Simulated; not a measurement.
# LiPt: what relativity and spin–orbit coupling change

```xyz
2
Lattice="2.7280 0.0000 0.0000 -1.3640 2.3625 0.0000 0.0000 0.0000 4.2260" Properties=species:S:1:pos:R:3 pbc="T T T"
Li    0.0000    0.0000    2.1130
Pt    1.3640    0.7875    0.0000
```

Atom numbers follow the list: Li1, Pt2.

The cell is COD entry 1523302, as deposited and not checked against the literature; nothing was relaxed.

Spin polarisation is left out, and whether a magnetic state lies lower isn't shown here.

One fixed cell is solved with PBE by all-electron LAPW under different relativistic treatments. Pressure is positive in compression.

The runs use a Γ-centred 17×17×10 k mesh, Fermi–Dirac smearing of 0.03 eV, basis error target 0.5 meV/atom, no spin polarisation.

```
                                             setting  P (GPa)
                                 scalar-relativistic     3.39
                                    non-relativistic    22.02
                            with spin–orbit coupling     2.71
scalar-relativistic, inner shells corrected to Dirac     3.47
```

Cost: 4 timed runs behind this (inputs of 2 atoms) took 86 s to 9.2 min of wall time each, on one thread of Arm Neoverse N1 or Arm Neoverse V2. Launch command: `dft run input.yaml --threads 1 --pin off --max-ram 2048MiB --backend cpu --events-out ev --progress --plain --runs-dir out`. The hosts were shared with other jobs. The program was a development build.
